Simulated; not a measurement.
# ScGa3 (Pm-3m): a series of runs

One crystal, ScGa3, is run at these levels: r2SCAN; tasks: relaxation of cell and atoms.

Everything below comes from runs of the program. Logs are shortened: lines on timing, memory, paths and dates and some standing lists are left out, and cuts for length are marked.

## (1) The crystal as given

Symmetry: Pm-3m, No. 221, cubic system. Conventional cell: a = 4.095 Å, b = 4.095 Å, c = 4.095 Å, α = 90.00°, β = 90.00°, γ = 90.00°. Around Ga (site symmetry 4/mmm) lie 8 Ga at 2.90 Å and 4 Sc at 2.90 Å. Sc (site symmetry m-3m) has 12 Ga at 2.90 Å as nearest neighbours.

## (2) Relaxation of cell and atoms, r2SCAN, target pressure 20 GPa, at which the enthalpy is minimised

The input, input.yaml:

```yaml
crystal:
  lattice:
    - [4.095, 0.0, 0.0]
    - [0.0, 4.095, 0.0]
    - [0.0, 0.0, 4.095]
  atoms:
    - { symbol: Ga, position: [0.5, 0.5, 0.0] }
    - { symbol: Ga, position: [0.5, 0.0, 0.5] }
    - { symbol: Ga, position: [0.0, 0.5, 0.5] }
    - { symbol: Sc, position: [0.0, 0.0, 0.0] }
hamiltonian:
  xc: r2scan
  pseudopotentials: { kind: paw }
kpoints:
  mp_grid: { grid: [7, 7, 7] }
scf:
  occupations: { method: fermi_dirac, width: 0.05 }
output:
  forces: true
  stress: true
  eigenvalues: true
relax:
  f_tol: 0.01
  max_steps: 40
  cell: { stress_tol: 0.05, p_target: 20.0 }
```

Potentials or basis: built-in PAW.

Launch:

```
dft run input.yaml --threads 2 --pin off --max-ram 5632MiB --backend cpu --events-out ev --progress --plain --runs-dir out
```

Output:

```text
Warning: RAYON_NUM_THREADS=2 ignored (pool sized by the plan → 2); use --threads N
Engine: dft, aarch64-unknown-linux-gnu
Pseudopotentials: kind: paw
Pseudopotential: Ga, paw, valence charge 13, recommended cutoff 500 eV (meta_gga), Ga.paw
Pseudopotential: Sc, paw, valence charge 11, recommended cutoff 500 eV (meta_gga), Sc.paw
Functional definition: r2SCAN
  parameter k0 = 0.174
  parameter k1 = 0.065
  parameter a1 = 4.9479
  exchange = r2scan_x(k0 = k0, k1 = k1, a1 = a1)
  correlation = r2scan_c
Crystal: 4 atoms, lattice volume = 68.669 Å³
Basis set: ecut = 500 eV, 1743 PW (Γ), exchange–correlation on 120×120×120 points (64 copies of the dense FFT grid, shifted against one another)
Bands: 30, of which v1, the nominal top of the filled ones, is band 25 counted from 1 (24 counted from 0)
Symmetry: 48 space group operations
Space group: Pm-3m (ITA 221), of the structure as read, at distance tolerance 4.1e-5 Å
k-points: 20 of 343
Non-local potential: Ga, projectors of the file, l = 0: 2, l = 1: 2, l = 2: 3, l = 3: 1
Non-local potential: Sc, projectors of the file, l = 0: 3, l = 1: 2, l = 2: 3, l = 3: 1
PAW form: soft (Blöchl's): semilocal exchange-correlation on the pseudo side does not see the compensation charge
PAW frozen core: Ga, regenerated for the run's functional (the file was generated under x = pbe(κ = 0.804, μ = 0.2195149727645171), c = pbe(β = 0.06672455060314922))
PAW frozen core: Sc, regenerated for the run's functional (the file was generated under x = pbe(κ = 0.804, μ = 0.2195149727645171), c = pbe(β = 0.06672455060314922))
PAW one-centre angular grid: Ga, 590 points (default); XC on 160 Gauss nodes
PAW one-centre angular grid: Sc, 590 points (default); XC on 160 Gauss nodes
Initial density: superposition of atomic densities (neutral atoms: chi_scale 0, normalization atom), corrected by the library's trained network
Initial wavefunctions: pseudopotential atomic-orbital guess
Functional: x = r2scan, c = r2scan; τ floored in thin density (d = 2e-4 eV/Å³)
SCF iter   1: F=—  HF=-13513.421735 eV  |F-HF|=—  |Δ(HF+E_count)|=         —  Δρ=1.30e-2  dr2=1.11e-1  dr2_τ=8.26e-3  ethr=1.77e-3  ⟨swp⟩=5.8  Hψ=2113  notcnv=0
preconditioner: auto → Kerker (q_TF=auto, 2.588 Å⁻¹)  [metal: Δε(μ)=0.036 eV  Ē_g=16.899 eV  σ=0.050 eV  W_gap=0.17  n_scr=18 (ndim 8)  ℏωp=31.0 eV  f_vac=0.000  D(μ)=3.41/eV (n_scr^D=26)]
SCF iter   2: F=—  HF=-13513.460008 eV  |F-HF|=—  |Δ(HF+E_count)|=   3.83e-2  Δρ=3.79e-3  dr2=7.85e-3  dr2_τ=8.54e-4  ethr=2.22e-4  ⟨swp⟩=2.4  Hψ=1348  notcnv=0  defer=4
SCF iter   3: F=—  HF=-13513.458889 eV  |F-HF|=—  |Δ(HF+E_count)|=   1.12e-3  Δρ=2.90e-3  dr2=4.06e-3  dr2_τ=8.81e-5  ethr=1.57e-5  ⟨swp⟩=2.0  Hψ=984  notcnv=0  defer=4
SCF iter   4: F=—  HF=-13513.458764 eV  |F-HF|=—  |Δ(HF+E_count)|=   1.25e-4  Δρ=6.81e-4  dr2=5.75e-4  dr2_τ=1.78e-5  ethr=8.11e-6  ⟨swp⟩=2.0  Hψ=810  notcnv=0  defer=4
SCF iter   5: F=—  HF=-13513.458884 eV  |F-HF|=—  |Δ(HF+E_count)|=   1.20e-4  Δρ=3.56e-4  dr2=1.43e-4  dr2_τ=4.78e-7  ethr=1.15e-6  ⟨swp⟩=2.6  Hψ=981  notcnv=0  defer=4
SCF iter   6: F=—  HF=-13513.458923 eV  |F-HF|=—  |Δ(HF+E_count)|=   3.88e-5  Δρ=5.67e-5  dr2=1.81e-6  dr2_τ=4.32e-8  ethr=2.86e-7  ⟨swp⟩=2.8  Hψ=1010  notcnv=0  defer=4
SCF iter   7: F=—  HF=-13513.458932 eV  |F-HF|=—  |Δ(HF+E_count)|=   8.51e-6  Δρ=2.10e-5  dr2=5.55e-7  dr2_τ=9.82e-9  ethr=3.61e-9  ⟨swp⟩=2.0  Hψ=1019  notcnv=0  defer=4
SCF iter   8: F=-13513.458932 eV  HF=-13513.458932 eV  |F-HF|=2.41e-9  |Δ(HF+E_count)|=   2.27e-7  Δρ=6.47e-6  dr2=2.48e-8  dr2_τ=1.36e-9  ethr=2.00e-10  ⟨swp⟩=3.9  Hψ=2449  notcnv=0
SCF 1 converged in 8 iterations: F = -13513.458932 eV  dr2 = 2.48e-8
relax step   1: F+E_penalty+E_count = -13513.45893194 eV  Δ(F+E_penalty+E_count) = +0.000e0 eV  max|allowed force component| = 1.299e-28 eV/Å  Δτ_max = 0.0000 Å  P = -1.345 GPa  Ω = 68.669 Å³  (8 SCF iters, dr2 threshold 1.00e-7 eV, accepted)
Crystal: 4 atoms, lattice volume = 59.108 Å³
Basis set: ecut = 500 eV, 1503 PW (Γ), exchange–correlation on 120×120×120 points (64 copies of the dense FFT grid, shifted against one another)
Initial density: handed on by an earlier stage of this run
Initial wavefunctions: those handed on with the density
[... 65 lines left out ...]
iter 1 solved again at ethr=4.48e-9 eV; its pass at ethr=3.10e-3 eV (dr2=2.24e-6 eV) is discarded
SCF iter   1: F=—  HF=-13512.914334 eV  |F-HF|=—  |Δ(HF+E_count)|=         —  Δρ=3.94e-5  dr2=2.11e-6  dr2_τ=1.95e-6  ethr=4.48e-9  ⟨swp⟩=2.0  Hψ=2615  notcnv=0
preconditioner: auto → Kerker (q_TF=auto, 2.668 Å⁻¹)  [metal: Δε(μ)=0.094 eV  Ē_g=17.400 eV  σ=0.050 eV  W_gap=0.42  n_scr=18 (ndim 8)  ℏωp=34.0 eV  f_vac=0.000  D(μ)=1.30/eV (n_scr^D=6)]
SCF iter   2: F=—  HF=-13512.914338 eV  |F-HF|=—  |Δ(HF+E_count)|=   3.70e-6  Δρ=2.02e-5  dr2=5.75e-7  dr2_τ=5.79e-9  ethr=4.23e-9  ⟨swp⟩=2.0  Hψ=720  notcnv=0
SCF iter   3: F=—  HF=-13512.914338 eV  |F-HF|=—  |Δ(HF+E_count)|=   1.04e-7  Δρ=8.15e-6  dr2=5.00e-8  dr2_τ=1.01e-9  ethr=1.15e-9  ⟨swp⟩=2.1  Hψ=750  notcnv=0
SCF iter   4: F=-13512.914338 eV  HF=-13512.914338 eV  |F-HF|=4.34e-9  |Δ(HF+E_count)|=   6.27e-9  Δρ=3.88e-6  dr2=7.30e-9  dr2_τ=4.21e-10  ethr=2.02e-11  ⟨swp⟩=4.5  Hψ=2216  notcnv=0
SCF 7 converged in 4 iterations: F = -13512.914338 eV  dr2 = 7.30e-9
relax step   7: F+E_penalty+E_count = -13512.91433782 eV  Δ(F+E_penalty+E_count) = +2.728e-3 eV  max|allowed force component| = 3.412e-29 eV/Å  Δτ_max = 0.0000 Å  P = +19.999 GPa  Ω = 57.117 Å³  energy of the carried Pulay correction = +1.362e-5 eV  (4 SCF iters, dr2 threshold 1.01e-8 eV, accepted)
iter 1 solved again at ethr=2.17e-9 eV; its pass at ethr=3.10e-3 eV (dr2=1.08e-6 eV) is discarded
SCF iter   1: F=—  HF=-13512.914338 eV  |F-HF|=—  |Δ(HF+E_count)|=         —  Δρ=3.89e-6  dr2=7.34e-9  dr2_τ=4.12e-10  ethr=2.17e-9  ⟨swp⟩=3.8  Hψ=4139  notcnv=0
preconditioner: auto → Kerker (q_TF=auto, 2.668 Å⁻¹)  [metal: Δε(μ)=0.093 eV  Ē_g=17.401 eV  σ=0.050 eV  W_gap=0.42  n_scr=18 (ndim 8)  ℏωp=34.0 eV  f_vac=0.000  D(μ)=1.30/eV (n_scr^D=6)]
SCF iter   2: F=—  HF=-13512.914338 eV  |F-HF|=—  |Δ(HF+E_count)|=  9.09e-12  Δρ=2.17e-6  dr2=4.59e-9  dr2_τ=6.74e-11  ethr=1.47e-11  ⟨swp⟩=2.0  Hψ=1046  notcnv=0
SCF iter   3: F=—  HF=-13512.914338 eV  |F-HF|=—  |Δ(HF+E_count)|=  2.93e-10  Δρ=1.61e-6  dr2=2.23e-9  dr2_τ=3.34e-11  ethr=9.18e-12  ⟨swp⟩=1.0  Hψ=600  notcnv=0
SCF iter   4: F=-13512.914338 eV  HF=-13512.914338 eV  |F-HF|=2.55e-11  |Δ(HF+E_count)|=  3.73e-10  Δρ=1.89e-7  dr2=1.84e-11  dr2_τ=1.60e-12  ethr=1.00e-12  ⟨swp⟩=4.0  Hψ=2739  notcnv=0
SCF 8 converged in 4 iterations: F = -13512.914338 eV  dr2 = 1.84e-11
relax step   8: F+E_penalty+E_count = -13512.91433783 eV  Δ(F+E_penalty+E_count) = -3.964e-9 eV  max|allowed force component| = 1.841e-29 eV/Å  Δτ_max = 0.0000 Å  P = +19.999 GPa  Ω = 57.117 Å³  stress off target by 1.19e-3 GPa  SCF on the basis re-selected at this cell (its energy is not comparable with the rows above)  (4 SCF iters)
basis re-selected at this cell: Δ(F+E_penalty+E_count) = -3.964e-9 eV, ΔP = +0.000 GPa vs the last step (what re-selecting the basis moved, of the pressure what is left beyond the Pulay correction that the steps carried, after the strain that the cell walked since its last selection, with what the two solves' SCF thresholds leave and, on support functions, any second-order correction that the steps lacked; it is no measure of the basis error at this ecutwfc). This SCF's stress stands 1.19e-3 GPa from its target on what of the cell is left free (relax.cell.stress_tol is 5.00e-2 GPa) and its largest allowed force component is 1.84e-29 eV/Å (relax.f_tol is 1.00e-2 eV/Å): within both
SCF converged after 4 iterations
Free energy (F): -13512.914338 eV
Harris-Foulkes:  -13512.914338 eV  (|F-HF|=2.55e-11)
Internal energy: -13512.903451 eV  (E = F + TS)
E sigma→0 (E₀):  -13512.908894 eV
Entropy (-TS):   -0.010887 eV (-2.722 meV/atom)
Fermi energy:    14.800858 eV
--- Per-component energies (eV) ---
  E_band       = -63.661499
  E_kinetic    = 623.061090
  E_local      = -5366.541078  (includes V_loc(G=0)·N_el)
  E_nonlocal   = 1357.604576
  E_hartree    = 2509.921862
  E_xc         = -296.497568
  E_vxc        = -333.955571  (∫ρ·V_xc dr)
  E_paw        = -6968.399531  (= ΣΔE_a)
  E_vpaw       = -1383.395566  (= ΣTr[D̂ρ^β])
  E_aug_tail   = -0.000116  (compensation charges beyond the density's cutoff)
  E_vtau       = 19.721536  (kinetic-family band-sum trace: ∫τ·v_τ [+ j·A + Jᵃ·Aᵃ] dr)
  E_ewald      = -5369.854984
  E_core_change = -2.197701  (= ΣΔE_core)
  E_smearing   = -0.010887  (= −TS)
  E_closure    = -0.000000  (closes the sum)
  Σ components = -13512.914338   (vs F -13512.914338, Δ=0.00e0)
--- Forces (eV/Å), atoms counted from 1 ---
  atom   1  Ga     0.00000000     0.00000000    -0.00000000
  atom   2  Ga     0.00000000    -0.00000000     0.00000000
  atom   3  Ga     0.00000000     0.00000000     0.00000000
  atom   4  Sc     0.00000000    -0.00000000     0.00000000
  max |Σ_I F_I| component: 2.73e-29 eV/Å
--- Stress (GPa, compression-positive) ---
       19.998811       0.000000      -0.000000
        0.000000      19.998811       0.000000
       -0.000000       0.000000      19.998811
  P = ⅓ Tr σ = 19.9988 GPa (199.988 kbar)
--- Band table (eV; the first three rows and the last of 20) ---
  k-point 0: bands = ["-36.0238", "-13.8057", "-13.8057", "-13.8057", "-1.3157", "-1.2767", "-1.2767", "-1.2767", "-1.1116", "-1.1116", "-0.8413", "-0.8413", "-0.8413", "-0.7158", "-0.7158", "-0.5669", "-0.5303", "-0.5303", "-0.5303", "1.8826", "11.4895", "11.4895", "12.2175", "12.2175", "12.2175", "16.9956", "16.9956", "16.9956", "18.6328", "20.0050"]
  k-point 1: bands = ["-36.0231", "-13.8218", "-13.8054", "-13.8054", "-1.2866", "-1.2673", "-1.2460", "-1.2460", "-1.0987", "-1.0836", "-0.8500", "-0.8374", "-0.8374", "-0.7351", "-0.7152", "-0.5847", "-0.5712", "-0.5712", "-0.5302", "2.1153", "9.6785", "11.6591", "12.2869", "12.2869", "13.6936", "16.7648", "16.7648", "17.0218", "18.2650", "19.1632"]
  k-point 2: bands = ["-36.0215", "-13.8576", "-13.8047", "-13.8047", "-1.2445", "-1.2115", "-1.1582", "-1.1582", "-1.0674", "-1.0107", "-0.8712", "-0.8322", "-0.8322", "-0.7923", "-0.7158", "-0.6779", "-0.6779", "-0.6328", "-0.5302", "2.8014", "7.5650", "12.1636", "12.4272", "12.4272", "15.1875", "16.3362", "16.4976", "16.4976", "17.0824", "19.3068"]
  k-point 19: bands = ["-36.0140", "-13.8592", "-13.8574", "-13.8574", "-1.1796", "-1.1551", "-1.1551", "-1.1289", "-1.0193", "-1.0193", "-0.9963", "-0.8450", "-0.8185", "-0.8185", "-0.7757", "-0.7757", "-0.5964", "-0.5964", "-0.5687", "7.2397", "8.5344", "8.5344", "9.8501", "11.2039", "11.2039", "11.4200", "18.1655", "18.1655", "18.7426", "19.6989"]
--- Relaxed structure (6 steps of the walk, 6 accepted, 2 SCFs on fresh bases) ---
  F+E_penalty+E_count = -13512.91433783 eV   max|allowed force component| = 1.841e-29 eV/Å   (the final SCF, on the basis selected at the relaxed cell)
  cell:  # Å, volume = 57.1174 Å³
    - [3.8511418664897943, 8.305572885169955e-34, -1.79753461476142e-33]
    - [8.305572885169955e-34, 3.8511418664897943, -9.62964972193618e-35]
    - [-1.9259299443872355e-33, -9.62964972193618e-35, 3.8511418664897943]
  atoms:
    - { symbol: Ga, position: [0.49999999999999994, 0.49999999999999994, 3.135417084879607e-34] }
    - { symbol: Ga, position: [0.49999999999999994, -3.1354170848801783e-35, 0.49999999999999994] }
    - { symbol: Ga, position: [1.881250250928105e-34, 0.49999999999999994, 0.49999999999999994] }
    - { symbol: Sc, position: [6.270834169761381e-35, 9.406251254637622e-35, 3.135417084879357e-34] }
```

Run time: 20 s. Hardware: 2 threads of Arm Neoverse V2, shared host; peak memory 0.49 GiB.

What came out:

- Free energy: -13512.9143 eV
- Relaxed volume: 14.28 Å³/atom
- Relaxed cell: a = 3.851 Å, b = 3.851 Å, c = 3.851 Å, α = 90.00°, β = 90.00°, γ = 90.00°
- Space group after relaxing (to 0.05 Å): Pm-3m (No. 221)
- Energy change on relaxing (the enthalpy is what falls): +136.1 meV/atom
- Ionic steps: 8
- Pressure after relaxing: 20.0 GPa
- Band gap on the k mesh: none (metal or under the smearing width)

The path:
| step | energy change (eV) | largest force (eV/Å) | volume (Å³) |
| --- | --- | --- | --- |
| 1 | 0.0000 | 0.0000 | 68.67 |
| 2 | 0.3258 | 0.0000 | 59.11 |
| 3 | 0.6110 | 0.0000 | 56.57 |
| 4 | 0.5347 | 0.0000 | 57.16 |
| 5 | 0.5378 | 0.0000 | 57.14 |
| 6 | 0.5419 | 0.0000 | 57.14 |
| 7 | 0.5446 | 0.0000 | 57.12 |
| 8 | 0.5446 | 0.0000 | 57.12 |

Final structure:
```
Ga Sc
1.0
     3.85114    0.00000    0.00000
     0.00000    3.85114    0.00000
     0.00000    0.00000    3.85114
Ga Sc
3 1
Direct
  0.50000 0.50000 0.00000
  0.50000 0.00000 0.50000
  0.00000 0.50000 0.50000
  0.00000 0.00000 0.00000
```

Levels at points of the mesh, in eV from the Fermi level:
```csv
k point,band 22,band 23,band 24,band 25,band 26,band 27,band 28,band 29
"(0.00, 0.00, 0.00)",-3.31,-2.58,-2.58,-2.58,2.19,2.19,2.19,3.83
```

Caveat: the volume moved by over 15 %; the plane-wave basis is chosen anew once the cell has moved, so the energies of steps on either side of that aren't comparable; the PAW data sets come from PBE, with cores solved anew for the run's functional, which leaves a small shift of forces and pressure.

## (3) Relaxation of cell and atoms, r2SCAN, target pressure 30 GPa, at which the enthalpy is minimised

Changes to input.yaml since step 2:

```diff
@@ -21,2 +21,6 @@
   eigenvalues: true
+  write_density: true
+  write_potential: true
+  elf: true
+  volumetric_format: npy
 relax:
@@ -24,2 +28,2 @@
   max_steps: 40
-  cell: { stress_tol: 0.05, p_target: 20.0 }
+  cell: { stress_tol: 0.05, p_target: 30.0 }
```

Potentials or basis: built-in PAW.

Launch:

```
dft run input.yaml --threads 2 --pin off --max-ram 5632MiB --backend cpu --events-out ev --progress --plain --runs-dir out
```

Output:

```text
Warning: RAYON_NUM_THREADS=2 ignored (pool sized by the plan → 2); use --threads N
Engine: dft, aarch64-unknown-linux-gnu
Pseudopotentials: kind: paw
Pseudopotential: Ga, paw, valence charge 13, recommended cutoff 500 eV (meta_gga), Ga.paw
Pseudopotential: Sc, paw, valence charge 11, recommended cutoff 500 eV (meta_gga), Sc.paw
Functional definition: r2SCAN
  parameter k0 = 0.174
  parameter k1 = 0.065
  parameter a1 = 4.9479
  exchange = r2scan_x(k0 = k0, k1 = k1, a1 = a1)
  correlation = r2scan_c
Crystal: 4 atoms, lattice volume = 68.669 Å³
Basis set: ecut = 500 eV, 1743 PW (Γ), exchange–correlation on 120×120×120 points (64 copies of the dense FFT grid, shifted against one another)
Bands: 30, of which v1, the nominal top of the filled ones, is band 25 counted from 1 (24 counted from 0)
Symmetry: 48 space group operations
[... 132 lines left out ...]
  E_smearing   = -0.008596  (= −TS)
  E_closure    = -0.000000  (closes the sum)
  Σ components = -13512.452325   (vs F -13512.452325, Δ=0.00e0)
--- Forces (eV/Å), atoms counted from 1 ---
  atom   1  Ga     0.00000000    -0.00000000    -0.00000000
  atom   2  Ga     0.00000000    -0.00000000     0.00000000
  atom   3  Ga     0.00000000     0.00000000     0.00000000
  atom   4  Sc     0.00000000    -0.00000000     0.00000000
  max |Σ_I F_I| component: 2.31e-29 eV/Å
--- Stress (GPa, compression-positive) ---
       30.000241       0.000000      -0.000000
        0.000000      30.000241      -0.000000
       -0.000000      -0.000000      30.000241
  P = ⅓ Tr σ = 30.0002 GPa (300.002 kbar)
--- Band table (eV; the first three rows and the last of 20) ---
  k-point 0: bands = ["-34.8873", "-12.7007", "-12.7007", "-12.7007", "-0.5254", "-0.4718", "-0.4718", "-0.4718", "-0.2961", "-0.2961", "0.0215", "0.0215", "0.0215", "0.1689", "0.1689", "0.3306", "0.3753", "0.3753", "0.3753", "2.4212", "12.4136", "12.4136", "13.0684", "13.0684", "13.0684", "18.0344", "18.0344", "18.0344", "19.7180", "21.4146"]
  k-point 1: bands = ["-34.8864", "-12.7215", "-12.7005", "-12.7005", "-0.4915", "-0.4608", "-0.4370", "-0.4370", "-0.2803", "-0.2638", "0.0113", "0.0267", "0.0267", "0.1470", "0.1696", "0.3103", "0.3285", "0.3285", "0.3754", "2.6651", "10.5159", "12.5806", "13.1332", "13.1332", "14.6134", "17.7944", "17.7944", "18.0613", "19.5017", "20.2847"]
  k-point 2: bands = ["-34.8842", "-12.7679", "-12.6999", "-12.6999", "-0.4342", "-0.4044", "-0.3376", "-0.3376", "-0.2423", "-0.1797", "-0.0135", "0.0341", "0.0341", "0.0811", "0.1688", "0.2065", "0.2065", "0.2557", "0.3754", "3.3843", "8.3293", "13.0727", "13.2572", "13.2572", "16.1552", "17.5177", "17.5349", "17.5349", "18.1236", "20.4778"]
  k-point 19: bands = ["-34.8742", "-12.7689", "-12.7663", "-12.7663", "-0.3703", "-0.3428", "-0.3428", "-0.3033", "-0.1791", "-0.1791", "-0.1529", "0.0190", "0.0493", "0.0493", "0.0962", "0.0962", "0.2988", "0.2988", "0.3305", "7.9554", "9.3842", "9.3842", "10.5937", "12.0559", "12.0559", "12.2708", "19.2820", "19.2820", "20.0273", "20.9737"]
--- Relaxed structure (6 steps of the walk, 6 accepted, 2 SCFs on fresh bases) ---
  F+E_penalty+E_count = -13512.45232510 eV   max|allowed force component| = 8.447e-30 eV/Å   (the final SCF, on the basis selected at the relaxed cell)
  cell:  # Å, volume = 54.1254 Å³
    - [3.7826866757824154, -2.537813937135264e-34, -3.8518598887744726e-34]
    - [7.733812432929994e-34, 3.7826866757824154, 0.0]
    - [1.2839532962581572e-34, 0.0, 3.782686675782416]
  atoms:
    - { symbol: Ga, position: [0.5, 0.5, 1.8812502509278673e-34] }
    - { symbol: Ga, position: [0.5, -8.779167837662499e-34, 0.49999999999999994] }
    - { symbol: Ga, position: [2.2104690448398453e-33, 0.5, 0.49999999999999994] }
    - { symbol: Sc, position: [-1.2384897485265874e-33, 1.254166833951584e-34, -6.270834169761711e-35] }
```

rho_z.tsv:

```text
# z_ang	rho[e/angstrom^3]
# format = dft-planar-average/11
# lattice	3.782686676	-0.000000000	-0.000000000
# lattice	0.000000000	3.782686676	0.000000000
# lattice	0.000000000	0.000000000	3.782686676
# sites	4
# site	31	1.891343338	1.891343338	0.000000000
# site	31	1.891343338	-0.000000000	1.891343338
# site	31	0.000000000	1.891343338	1.891343338
# site	21	-0.000000000	0.000000000	-0.000000000
0.000000	1.924336e0
0.126090	1.734454e0
0.252179	1.311806e0
0.378269	9.036521e-1
0.504358	6.171943e-1
0.630448	4.411109e-1
[... 22 lines left out ...]
3.530508	1.311806e0
3.656597	1.734454e0
```

It took 21 s on 2 threads of Arm Neoverse V2, shared host; peak memory 0.51 GiB.

What came out:

```
Free energy                                            : -13512.4523 eV
Relaxed volume                                         : 13.53 Å³/atom
Relaxed cell                                           : a = 3.783 Å, b = 3.783 Å, c = 3.783 Å, α = 90.00°, β = 90.00°, γ = 90.00°
Space group after relaxing (to 0.05 Å)                 : Pm-3m (No. 221)
Energy change on relaxing (the enthalpy is what falls) : +251.7 meV/atom
Ionic steps                                            : 8
Pressure after relaxing                                : 30.0 GPa
Band gap on the k mesh                                 : none (metal or under the smearing width)
```

Step by step:
| step | energy change (eV) | largest force (eV/Å) | volume (Å³) |
| --- | --- | --- | --- |
| 1 | 0.0000 | 0.0000 | 68.67 |
| 2 | 0.3258 | 0.0000 | 59.11 |
| 3 | 1.3900 | 0.0000 | 52.28 |
| 4 | 0.9691 | 0.0000 | 54.30 |
| 5 | 0.9986 | 0.0000 | 54.14 |
| 6 | 1.0034 | 0.0000 | 54.14 |
| 7 | 1.0066 | 0.0000 | 54.13 |
| 8 | 1.0066 | 0.0000 | 54.13 |

Final structure:
```
Ga Sc
1.0
     3.78269    0.00000    0.00000
     0.00000    3.78269    0.00000
     0.00000    0.00000    3.78269
Ga Sc
3 1
Direct
  0.50000 0.50000 0.00000
  0.50000 0.00000 0.50000
  0.00000 0.50000 0.50000
  0.00000 0.00000 0.00000
```

Levels at points of the mesh, in eV from the Fermi level:
| k point | band 23 | band 24 | band 25 | band 26 | band 27 | band 28 |
| --- | --- | --- | --- | --- | --- | --- |
| (0.00, 0.00, 0.00) | -2.68 | -2.68 | -2.68 | 2.29 | 2.29 | 2.29 |

Caveat: the volume moved by over 15 %; the plane-wave basis is chosen anew once the cell has moved, so the energies of steps on either side of that aren't comparable; the PAW data sets come from PBE, with cores solved anew for the run's functional, which leaves a small shift of forces and pressure.
